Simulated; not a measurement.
Runs of the program on YSb. It takes space group Fm-3m (No. 225, cubic). The conventional cell has a = 6.190 Å, b = 6.190 Å, c = 6.190 Å, α = 90.00°, β = 90.00°, γ = 90.00°. Around Sb (site symmetry m-3m) lie 6 Y at 3.10 Å. Y (site symmetry m-3m) has 6 Sb at 3.10 Å as nearest neighbours.

```tsv
task	level	potentials or basis	spin	U	cell	k mesh	cutoff (eV)	smearing	start of the occupations	double counting	hubbard projectors	basis error allowed	mesh quality	gap on the mesh (eV)	pressure (GPa)
single point	PBE	all-electron LAPW, scalar-relativistic	off	-	as given	8 × 8 × 8	183	fermi-dirac 0.05 eV	-	-	-	0.001 eV/atom	not flagged	none	(a)
relaxation of cell and atoms	PBE+D4+U	all-electron LAPW, non-relativistic	non-collinear, ferromagnetic start	Y d U = 4 eV	relaxed from: atoms moved at random, drawn with an rms of 0.02 Å	6 × 6 × 6	-	fermi-dirac 0.05 eV	auto	fll	atomic	0.001 eV/atom	not flagged	-	0.0
single point	PBE	all-electron LAPW, scalar-relativistic	off	-	as given	3 × 3 × 3	168	fermi-dirac 0.03 eV	-	-	-	0.002 eV/atom	coarse	none	0.7
single point	PBE	all-electron LAPW, scalar-relativistic	off	-	atoms moved at random, drawn with an rms of 0.05 Å	8 × 8 × 8	191	fermi-dirac 0.05 eV	-	-	-	0.001 eV/atom	not flagged	none	0.6
```

**Question.** Fill in the values left out.

**Answer.** (a) 0.5.

Caveats: some runs use coarse meshes; U is the effective U less J, on atomic orbitals that reach past the spheres (some runs); relativity is left out, which matters for the heavier elements (some runs); the U is typed as a test and isn't derived for this compound (some runs); the starting moments weren't kept (some runs).

A k mesh can miss the band edges, and the runs leave out spin-orbit coupling on Sb, Y.

A gap of «none» marks a metal or a gap under the smearing width.

Wall times with 2 atoms in the input: PBE single point (3 runs), 2.7 to 79 s each; PBE+D4+U cell relaxation, 14 min. They ran on one thread of Intel Xeon 6975P-C (Granite Rapids) or Intel Xeon Platinum 8375C (Ice Lake). Launch command: `dft run input.yaml --threads 1 --pin off --max-ram 2560MiB --backend cpu --events-out ev --progress --plain --runs-dir out`. Each time covers all that its run computed. The hosts were shared with other jobs. The program was a development build.
